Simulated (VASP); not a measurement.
Wanted: the native input for a VASP 6.6.1 run.

```yaml
Task: single point
Functional: PBE
Potentials_or_basis: VASP PAW PBE potentials, release 64 (Ba_sv, O)
Cutoff: 520 eV
k_mesh: 12 × 12 × 12
Occupations: gaussian, width 0.05 eV
Spin: no spin polarisation
Dipole_correction: no
Further_INCAR_settings: ALGO = Fast; EDIFF = 1e-07; NBANDS = 18
```

The structure of BaO2 lies in POSCAR:

```
BaO2
1.0
   -1.8413606651      1.8413606651      3.6116456611
    1.8413606651     -1.8413606651      3.6116456611
    1.8413606651      1.8413606651     -3.6116456611
Ba O
1 2
Direct
    0.0000000000      0.0000000000      0.0000000000
    0.3907000000      0.3907000000      0.0000000000
    0.6093000000      0.6093000000      0.0000000000
```

These files were run (other wordings do the same):

INCAR

```
PREC = Accurate
ENCUT = 520
EDIFF = 1E-7
ISMEAR = 0
SIGMA = 0.05
LREAL = F
LASPH = T
NELM = 100
ALGO = Fast
ISIF = 2
LWAVE = F
LCHARG = F
GGA = PE
NBANDS = 18
```

KPOINTS

```
Automatic mesh
0
Gamma
  12 12 12
```

Potentials or basis: VASP PAW PBE potentials, release 64 (Ba_sv, O).

Launch:

```bash
$ cat potpaw_PBE.64/Ba_sv/POTCAR potpaw_PBE.64/O/POTCAR > POTCAR
$ mpirun -np 1 vasp_std > vasp.out
```

Results of the run:

| Quantity | Value |
| --- | --- |
| Pressure | 5.1 GPa |
| Largest force | 1.227 eV/Å |
| Band gap on the k mesh | 2.63 eV, indirect (least direct gap 2.77 eV) |

Caveat: spin-orbit coupling is left out, which moves the levels of the heavy elements; forces of over 1 eV/Å show positions far from the minimum, so gaps and moduli don't describe the material at rest.

Wall time 3.1 min on 1 thread of AMD EPYC 9R45 (Zen 5), on a shared host, peak memory 0.28 GiB.
